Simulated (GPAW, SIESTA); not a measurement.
Given: the input of a run of GPAW 26.7.0 (ASE script) on CSO. Atoms were shifted at random by some hundredths of an Å from the given cell, which wasn't relaxed again for these runs. The cell comes from a database or a generator and needn't be the stable form of this composition.

run.py

```python
from ase import Atoms
from ase.dft.bandgap import bandgap
from ase.io import write
from ase.units import GPa
from gpaw import GPAW, PW, setup_paths

setup_paths.insert(0, '.')

atoms = Atoms(['S', 'O', 'C'],
              cell=[[2.600716, -3.627861, 0.0],
                    [2.600716, 3.627861, 0.0],
                    [-0.93099, 0.0, 4.141623]],
              scaled_positions=[[0.312784, 0.309971, 0.989846],
                                [0.789501, 0.780529, 0.428239],
                                [0.587955, 0.584194, 0.264267]],
              pbc=True)

calc = GPAW(mode=PW(800),
            xc='PBEsol',
            kpts={'size': (7, 7, 7), 'gamma': True},
            occupations={'name': 'fermi-dirac', 'width': 0.05},
            nbands=17,
            convergence={'density': 1e-05, 'energy': 1e-05},
            maxiter=150,
            txt='gpaw.txt')
atoms.calc = calc
energy = atoms.get_potential_energy()
forces = atoms.get_forces()
stress = atoms.get_stress()
calc.write('gs.gpw')
write('result.traj', atoms)
print(f'Energy: {energy:.6f} eV')
print('Forces (eV/A):')
print(forces.round(4))
print('Stress (GPa):', (stress / GPa).round(3))
print('Fermi level:', round(calc.get_fermi_level(), 4), 'eV')
print(f'Gap: {bandgap(calc)[0]:.4f} eV, direct: {bandgap(calc, direct=True)[0]:.4f} eV')
```

Potentials or basis: PAW data sets generated in the run's folder for this functional, pw.

The run is started by

```console
$ gpaw-setup -f PBEsol C O S
$ OMP_NUM_THREADS=1 python run.py
```

Q: Set up the same calculation for SIESTA 5.4.2. Potentials or basis there: files PseudoDojo sr-pbesol-0.4.1-standard, DZP (energy shift 0.003 Ry).

A: As run (cutoffs and basis follow the program's own potentials, and thresholds, step limits or extra output files can differ):

File CSO.fdf:

```
SystemName                      CSO
SystemLabel                     CSO
NumberOfSpecies                 3
NumberOfAtoms                   3
%block ChemicalSpeciesLabel
  1  16 S
  2   8 O
  3   6 C
%endblock ChemicalSpeciesLabel

LatticeConstant                 1.0 Ang
%block LatticeVectors
     2.6007160000    -3.6278610000     0.0000000000
     2.6007160000     3.6278610000     0.0000000000
    -0.9309900000     0.0000000000     4.1416230000
%endblock LatticeVectors
AtomicCoordinatesFormat         Fractional
%block AtomicCoordinatesAndAtomicSpecies
     0.3127840000     0.3099710000     0.9898460000  1  S
     0.7895010000     0.7805290000     0.4282390000  2  O
     0.5879550000     0.5841940000     0.2642670000  3  C
%endblock AtomicCoordinatesAndAtomicSpecies

%block kgrid.MonkhorstPack
    7   0   0  0.0
    0   7   0  0.0
    0   0   7  0.0
%endblock kgrid.MonkhorstPack
XC.Functional                   GGA
XC.Authors                      PBEsol
PAO.BasisSize                   DZP
PAO.EnergyShift                 0.003 Ry
Mesh.Cutoff                     800 Ry
OccupationFunction              FD
ElectronicTemperature           0.05 eV
MaxSCFIterations                120
SCF.MustConverge                false
SCF.Mixer.Method                Pulay
SCF.Mixer.Weight                0.25
SCF.Mixer.History               8
SCF.DM.Tolerance                5.0e-05
SCF.H.Tolerance                 1.0e-03 eV
WriteForces                     true
Charge.Mulliken                 end
```

Potentials or basis: PseudoDojo 0.4 standard (PBEsol files), converted to PSML, two zetas on semicore shells, DZP (energy shift 0.003 Ry).

Run with:

```bash
$ siesta CSO.fdf > CSO.out 2>&1
```

Both were run:

|  | GPAW | SIESTA |
| --- | --- | --- |
| Pressure | 1.9 GPa | 4.5 GPa |

Pressure is positive in compression.

Wall-clock times with 3 atoms in the input: PBEsol single point in GPAW, 3.3 min on one thread of Arm Neoverse V2. The hosts were shared with other jobs.
